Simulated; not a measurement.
Run this with the program's Python interface and show what comes out.

Input file `lamgga.xyz`:
```text
9
Lattice="7.602 0.0 0.0 -3.801 6.58352512 0.0 0.0 0.0 4.596" Properties=species:S:1:pos:R:3 pbc="T T T"
La    4.39654068    0.00000000    0.00000000
La    1.60272966    2.77600920    0.00000000
La   -2.19827034    3.80751592    0.00000000
Mg    1.83626310    0.00000000    2.29800000
Mg    2.88286845    4.99327463    2.29800000
Mg   -0.91813155    1.59025049    2.29800000
Ga   -0.00000000    4.38901675    2.29800000
Ga    3.80100000    2.19450837    2.29800000
Ga    0.00000000    0.00000000    0.00000000
```

Script `run_vcrelax.py`:
```python
'''Variable-cell relaxation of LaMgGa.'''

import json
import warnings

import dft
from ase import Atoms
from ase.neighborlist import neighbor_list
import numpy as np

def edges_and_angles(cell):
    cell = np.asarray(cell)
    a, b, c = np.linalg.norm(cell, axis=1)
    cosines = cell[1] @ cell[2] / (b * c), cell[0] @ cell[2] / (a * c), cell[0] @ cell[1] / (a * b)
    return (a, b, c, *np.degrees(np.arccos(cosines)))

warnings.simplefilter('ignore', dft.DeckWarning)

crystal = dft.Crystal.from_extxyz('lamgga.xyz')

# a pressure is positive in compression
job = (
    crystal.calculation()
    .basis(420)
    .occupations(dft.OccupationsMethod.COLD, width=0.2)
    .kpoints(2, 2, 3, center='gamma')
    .functional(dft.Functional.LDA)
    .scf(max_iterations=150, algorithm='direct_min')
    .mixing('anderson', preconditioner='resta')
    .relax(force_tolerance=0.01, pressure=50 * dft.kbar, stress_tolerance=0.1)
)
done = job.run(events_out='stream.ndjson')
with open('stream.ndjson') as stream:
    events = [json.loads(line) for line in stream]
steps = [e['data'] for e in events if e['event'] == 'relax_step']
report = done.report
for s in steps:
    flag = '' if s['accepted'] else '  (rejected)'
    print('step %2d  E = %.5f eV  largest force component = %.4f eV/A%s' % (s['step'], s['lagrangian_ev'], s['allowed_force_max_ev_ang'], flag))

first, last = steps[0], steps[-1]
symbols = [site.symbol for site in done.lattice.sites]
print(f'energy gained {first["lagrangian_ev"] - last["lagrangian_ev"]:.4f} eV in {len(steps) - 1} steps')
for label, vectors in (('before', first['cell_ang']), ('after', done.lattice.cell_ang)):
    print(label, 'a b c (A) {:.4f} {:.4f} {:.4f}  angles {:.2f} {:.2f} {:.2f}'.format(*edges_and_angles(vectors)), f' V = {abs(np.linalg.det(vectors)):.3f} A^3')
print('final stress xx yy zz (GPa, compression positive):', np.round(np.diag(report['stress_gpa']), 3) + 0.0)

final = Atoms(symbols, positions=last['positions_ang'], cell=done.lattice.cell_ang, pbc=True)
i, j, d = neighbor_list('ijd', final, 4.5)
print('neighbours within 1.2 times the shortest distance of each atom (A)')
for atom in range(len(final)):
    near = [m for m in np.argsort(d) if i[m] == atom]
    shell = [m for m in near if d[m] < 1.2 * d[near[0]]]
    print(f'{symbols[atom]}{atom} ({len(shell)}):', ', '.join(f'{symbols[j[m]]} {d[m]:.3f}' for m in shell))

change = np.array(last['positions_ang']) @ np.linalg.inv(last['cell_ang']) - np.array(first['positions_ang']) @ np.linalg.inv(first['cell_ang'])
moved = np.linalg.norm(change @ np.array(last['cell_ang']), axis=1)
print('displacement within the cell, strain taken out (A):', ' '.join(f'{s}:{d:.3f}' for s, d in zip(symbols, moved)))

energy = report['free_energy_ev']
print('F of the LaMgGa cell: {:.6f} eV = {:.6f} Ry = {:.6f} Ha'.format(energy, energy / 13.605693, energy / 27.211386))
print('Fermi level {:.4f} eV, {} k-points, {} symmetry operations'.format(report['fermi_energy_ev'], report['n_kpoints'], report['n_symmetry_ops']))
```

```console
$ python run_vcrelax.py
step  1  E = -35058.00031 eV  largest force component = 0.0361 eV/A
step  2  E = -35058.04479 eV  largest force component = 0.0214 eV/A
step  3  E = -35057.96824 eV  largest force component = 0.1219 eV/A
step  4  E = -35057.99443 eV  largest force component = 0.0188 eV/A
step  5  E = -35057.99616 eV  largest force component = 0.0042 eV/A
step  6  E = -35057.99465 eV  largest force component = 0.0042 eV/A
energy gained -0.0057 eV in 5 steps
before a b c (A) 7.6020 7.6020 4.5960  angles 90.00 90.00 120.00  V = 230.020 A^3
after a b c (A) 7.1283 7.1283 4.5002  angles 90.00 90.00 120.00  V = 198.036 A^3
final stress xx yy zz (GPa, compression positive): [4.987 4.987 5.017]
neighbours within 1.2 times the shortest distance of each atom (A)
La0 (11): Ga 3.031, Ga 3.095, Ga 3.095, Ga 3.095, Ga 3.095, Mg 3.272, Mg 3.272, Mg 3.464, Mg 3.464, Mg 3.464, Mg 3.464
La1 (11): Ga 3.031, Ga 3.095, Ga 3.095, Ga 3.095, Ga 3.095, Mg 3.272, Mg 3.272, Mg 3.464, Mg 3.464, Mg 3.464, Mg 3.464
La2 (11): Ga 3.031, Ga 3.095, Ga 3.095, Ga 3.095, Ga 3.095, Mg 3.272, Mg 3.272, Mg 3.464, Mg 3.464, Mg 3.464, Mg 3.464
Mg3 (8): Ga 2.763, Ga 2.763, Ga 2.833, Ga 2.833, Mg 2.981, Mg 2.981, La 3.272, La 3.272
Mg4 (8): Ga 2.763, Ga 2.763, Ga 2.833, Ga 2.833, Mg 2.981, Mg 2.981, La 3.272, La 3.272
Mg5 (8): Ga 2.763, Ga 2.763, Ga 2.833, Ga 2.833, Mg 2.981, Mg 2.981, La 3.272, La 3.272
Ga6 (9): Mg 2.763, Mg 2.763, Mg 2.763, La 3.095, La 3.095, La 3.095, La 3.095, La 3.095, La 3.095
Ga7 (9): Mg 2.763, Mg 2.763, Mg 2.763, La 3.095, La 3.095, La 3.095, La 3.095, La 3.095, La 3.095
Ga8 (9): Mg 2.833, Mg 2.833, Mg 2.833, Mg 2.833, Mg 2.833, Mg 2.833, La 3.031, La 3.031, La 3.031
displacement within the cell, strain taken out (A): La:0.026 La:0.026 La:0.026 Mg:0.001 Mg:0.001 Mg:0.001 Ga:0.000 Ga:0.000 Ga:0.000
F of the LaMgGa cell: -35057.994654 eV = -2576.715104 Ry = -1288.357552 Ha
Fermi level 10.9144 eV, 4 k-points, 12 symmetry operations
```

Reading the output:
- These settings explore the input space; cutoff and mesh may be short of convergence.
- Part of the cell is held or a pressure is applied, so the end point needn't be the zero-pressure lattice.
- At a fixed pressure a relaxation lowers the enthalpy F + PV, while F alone can rise.
- For a metal this mesh is far too coarse, so the numbers only illustrate the procedure.
- The zero of the levels is a convention of the potentials, so an absolute Fermi energy is no work function.
- Energies along a relaxation are free energies. Rows at an unchanged volume are solved on a plane-wave basis chosen afresh for that cell, so the energy can jump there; the script counts such rows among its steps.
- Symmetry holds the cell in this phase, whether or not it is the stable one at this pressure.
- The starting cell is as deposited in a crystallographic database; the results hold for this polymorph, which needn't be the stable one.
- Hardware and time: 86 s on 1 thread of Arm Neoverse V1 (shared host), peak memory 0.6 GiB.
